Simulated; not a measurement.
Input and command of a plane-wave DFT calculation:

```yaml
crystal:
  lattice:
    - [4.1788797156, 0.0, 0.0]
    - [0.0, 5.9098283693, 0.0]
    - [0.0, 2.9549141846, 2.9549141846]
  atoms:
    - { symbol: Ti, position: [0.0, 0.5, 0.0] }
    - { symbol: Ti, position: [0.5, 0.5, 0.5] }
    - { symbol: Ti, position: [0.5, 0.0, 0.5] }
    - { symbol: Al, position: [0.0, 0.0, 0.0] }
    - { symbol: C, position: [0.5, 0.5, 0.0] }
basis:
  ecutwfc: 420
kpoints:
  mp_grid: { grid: [8, 6, 12] }
hamiltonian:
  xc: pbe
scf:
  occupations: { method: gaussian, width: 0.1 }
output:
  forces: true
  stress: true
  eigenvalues: true
```

```bash
dft run input.yaml --threads 2 --pin off --max-ram 5120MiB --backend cpu --events-out ev --progress --plain --runs-dir out
```

Processor: Intel(R) Xeon(R) Processor @ 2.50GHz (Skylake/Cascade Lake), 2 threads, on a host shared with other jobs.

How long does it run, and how much memory does it take?

About 9 s on 2 threads of Intel(R) Xeon(R) Processor @ 2.50GHz (Skylake/Cascade Lake) (shared host), peak memory 0.46 GiB. It solves 27 bands at 80 k points (the mesh reduced by symmetry) with about 1365 plane waves, in 6 SCF iterations.
